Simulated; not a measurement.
Runs of the program on MgSe. Symmetry: F-43m, No. 216, cubic system. Conventional cell: a = 5.938 Å, b = 5.938 Å, c = 5.938 Å, α = 90.00°, β = 90.00°, γ = 90.00°. Around Se (site symmetry -43m) lie 4 Mg at 2.57 Å. Mg (site symmetry -43m) is surrounded by 4 Se at 2.57 Å. The cell comes from a database or a generator and needn't be the stable form of this composition.

```tsv
task	level	cutoff (eV)	points for each segment of the path	gap on the mesh (eV)	pressure (GPa)	V0 of scaled cells (Å³/atom)	B0 (GPa)
band structure	PBEsol	420	14	(a)	0.0	-	-
equation of state	LDA	420	-	-	-	25.30	51
equation of state	r2SCAN	500	-	-	-	26.29	50
band structure	LDA	420	14	(b)	(c)	-	-
equation of state	PBEsol	420	-	-	-	26.16	48
```

Alike in all rows: potentials or basis built-in PAW; no spin polarisation; cell as given; k mesh 8 × 8 × 8; smearing fermi-dirac 0.05 eV.

Q: Estimate the missing entries.

A: (a) 2.52; (b) 2.40; (c) -1.6.

Caveats: the PAW data sets come from PBE, with cores solved anew for the run's functional, which leaves a small shift of forces and pressure (some runs); the PAW data sets were made with another functional, which shifts forces and pressure a little (some runs).

A k mesh can miss the band edges, and the runs leave out spin-orbit coupling on Se.

Wall-clock times with 2 atoms in the input: PBEsol band structure, 4 s; LDA band structure, 5.4 s; PBEsol equation of state, 9.7 s; LDA equation of state, 11 s; r2SCAN equation of state, 28 s. They ran on 2 threads of Intel Xeon at 2.7 GHz. This isn't a like-for-like benchmark. The hosts were shared, and the program was a development build.
